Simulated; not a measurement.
Te2W:

```
W Te
1.0
     3.49600    0.00000    0.00000
     0.00000    6.28200    0.00000
     0.00000    0.00000   14.07000
W Te
4 8
Direct
  0.00000 0.90050 0.50000
  0.50000 0.09950 0.00000
  0.50000 0.54140 0.51490
  0.00000 0.45860 0.01490
  0.50000 0.80020 0.36000
  0.00000 0.19980 0.86000
  0.00000 0.85170 0.11070
  0.50000 0.14830 0.61070
  0.50000 0.35590 0.15510
  0.00000 0.64410 0.65510
  0.00000 0.29410 0.40350
  0.50000 0.70590 0.90350
```

```yaml
Program: an electronic-structure code
Task: relaxation of cell and atoms
Functional: PBE
Dispersion: D4
Potentials_or_basis: built-in PAW
Cutoff: "420 eV (not typed: the program's choice for these potentials)"
k_mesh: 8 × 5 × 2
Occupations: fermi-dirac, width 0.05 eV
Spin: no spin polarisation
```

At the start: volume 25.75 Å³/atom.

Question: How do energy, volume and symmetry change on relaxing?

Answer: It ends after 5 steps and the volume is 24.77 Å³/atom (-3.8 %); space group Pmn2_1 (No. 31, to 0.05 Å).

The path:
| step | energy change (eV) | largest force (eV/Å) | volume (Å³) |
| --- | --- | --- | --- |
| 1 | 0.0000 | 0.2178 | 309.00 |
| 2 | -0.0506 | 0.0404 | 301.58 |
| 3 | -0.0611 | 0.0880 | 297.23 |
| 4 | -0.0625 | 0.0087 | 297.22 |
| 5 | -0.0600 | 0.0087 | 297.22 |

Final structure:
```cif
data_structure
_symmetry_space_group_name_H-M 'P 1'
_symmetry_Int_Tables_number 1
_cell_length_a 3.4889
_cell_length_b 6.2698
_cell_length_c 13.5870
_cell_angle_alpha 90.000
_cell_angle_beta 90.000
_cell_angle_gamma 90.000
_cell_volume 297.22
loop_
_atom_site_label
_atom_site_type_symbol
_atom_site_fract_x
_atom_site_fract_y
_atom_site_fract_z
_atom_site_occupancy
W1 W 0.00000 0.89579 0.49949 1
W2 W 0.50000 0.10421 0.99949 1
W3 W 0.50000 0.54041 0.51534 1
W4 W 0.00000 0.45959 0.01534 1
Te1 Te 0.50000 0.79819 0.35337 1
Te2 Te 0.00000 0.20181 0.85337 1
Te3 Te 0.00000 0.85523 0.11327 1
Te4 Te 0.50000 0.14477 0.61327 1
Te5 Te 0.50000 0.35871 0.16149 1
Te6 Te 0.00000 0.64129 0.66149 1
Te7 Te 0.00000 0.29116 0.40124 1
Te8 Te 0.50000 0.70884 0.90124 1
```

Caveat: the plane-wave basis is chosen anew once the cell has moved, so the energies of steps on either side of that aren't comparable.

The PBE+D4 cell relaxation behind this (12 atoms in its input) took 5.5 min (wall time) on 4 threads of Intel Xeon at 2.5 GHz (Skylake/Cascade Lake), with a peak memory of 1.5 GiB. The command was `dft run input.yaml --threads 4 --pin off --max-ram 11264MiB --backend cpu --events-out ev --progress --plain --runs-dir out`. The host was shared with other jobs. The program was a development build.
